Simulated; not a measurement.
**SrAg₂: computed properties**

Method: DFT PBE, scalar-relativistic, plane waves, PAW.

Cutoff 420 eV; k points 10×10×10 on the computed 6-atom cell (Γ-centred); Gaussian smearing, width 0.10 eV; no spin polarisation.

The structure is relaxed at this level of theory with its symmetry kept. Whether it is the stable form of this composition wasn't checked.

It takes space group Imma (No. 74, orthorhombic). The conventional cell has a = 4.874 Å, b = 7.774 Å, c = 8.335 Å, α = 90.00°, β = 90.00°, γ = 90.00°. Sr (site symmetry mm2) is surrounded by 12 Ag at 3.35 to 3.54 Å. Around Ag (site symmetry m) lie 4 Ag at 2.83 to 3.06 Å.

```
Volume per atom                                                   : 26.32 Å³
Formation energy from the elements' standard states (uncorrected) : -0.313 eV/atom
Kohn–Sham band gap                                                : none (metal)
Density of states at the Fermi level                              : 2.30 states/eV per cell
Bader charges (e)                                                 : Sr (2 in the cell) 1.32, Ag (4 in the cell) -0.66
```

Cost: 3 timed runs behind this took 2.9 s to 11 min of wall time each, on one thread (processor not recorded). Of these: PBE single point, 11 min. Launch command of the longest: `dft run input.yaml --threads 1 --pin off --max-ram 2560MiB --backend cpu --events-out ev --progress --plain --runs-dir out`. The program was a development build.
